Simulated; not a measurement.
Space group C222_1 (No. 20). a = 5.047 Å, b = 8.898 Å, c = 8.404 Å, α = 90.00°, β = 90.00°, γ = 90.00°
```csv
atom,site,symmetry,x,y,z
Si,8c,1,0.5707,0.8355,0.5627
O,8c,1,0.3134,0.7825,0.4606
O,4a,2..,0.1642,0.5000,0.5000
O,4b,.2.,0.0000,0.6567,0.2500
```

Equation of state of this SiO$_{2}$ structure (not necessarily the ground state), with shape and atoms relaxed at each volume where symmetry leaves them free. All numbers below come from DFT PBE, scalar-relativistic, plane waves, PAW.

Plane waves to 420 eV, a k mesh through Γ of 6×4×6 on the computed 12-atom cell and Gaussian smearing (0.02 eV); no spin polarisation.

| V (Å³/atom) | E − E(largest V) (meV/atom) | P (GPa) | gap on mesh (eV) |
| --- | --- | --- | --- |
| 14.310 | 7.33 | 2.07 | 5.69 |
| 14.782 | 2.48 | 1.27 | 5.64 |
| 15.254 | -0.16 | 0.59 | 5.58 |
| 15.726 | -0.94 | -0.03 | 5.51 |
| 16.198 | 0.00 | -0.60 | 5.46 |

Task: Fit a third-order Birch–Murnaghan equation to E(V).

Result: V0 = 15.69 Å³/atom, B0 = 19 GPa, B0' = 3.2.

The gaps are read on the mesh, which can miss the band edges, so they can be too wide.

This form isn't the usual stable structure of the compound.

3 further runs of this set didn't finish or converge.

Wall time of the runs with 12 atoms in the input, where recorded: PBE fixed-volume relaxation (4 runs), 80 to 92 s each on 2 threads of Intel Xeon at 2.6 GHz (Ice Lake); PBE cell relaxation, 8.7 min on 2 threads of Arm Neoverse V2. The times give a sense of scale, and aren't a controlled comparison. The hosts were shared with other jobs. The program was a development build.
